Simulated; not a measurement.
The system is YN.

```
Y N
1.0
     0.00000    2.64799    2.64799
     2.64799    0.00000    2.64799
     2.64799    2.64799    0.00000
Y N
1 1
Direct
  0.00000 0.00000 0.00000
  0.25000 0.25000 0.25000
```

The cell comes from a database or a generator and needn't be the stable form of this composition.

Base run:

- Program: an electronic-structure code
- Functional: BLYP
- Potentials or basis: built-in PAW
- Cutoff: 420 eV
- Density cutoff: 1680 eV
- k mesh: 9 × 9 × 9
- Occupations: fermi-dirac, width 0.05 eV
- Spin: no spin polarisation

Its results: band gap on the k mesh 2.32 eV, indirect (least direct gap 2.44 eV); pressure 2.2 GPa.

**Question.** The run is repeated on the same cell with these changes: functional from BLYP to LDA. What comes out?

**Answer.** Band gap on the k mesh 2.01 eV, indirect (least direct gap 2.22 eV); pressure -7.1 GPa.

LDA binds more tightly than BLYP, so the same cell stands under less pressure.

Caveats: the k mesh misses the band edges, so the gap on the mesh is wider than the one along the path; the PAW data sets come from PBE, with cores solved anew for the run's functional, which leaves a small shift of forces and pressure; the potentials were made for another functional, which shifts forces and pressure (some runs).

Not every run made on this cell is shown here.

Wall times with 2 atoms in the input: BLYP band structure, 2.5 s on 2 threads of Arm Neoverse V2; LDA band structure, 3.6 s on 2 threads of Arm Neoverse V1. Launch command: `dft run input.yaml --threads 2 --pin off --max-ram 5632MiB --backend cpu --events-out ev --progress --plain --runs-dir out`. This isn't a like-for-like benchmark. The hosts were shared, and the program was a development build.
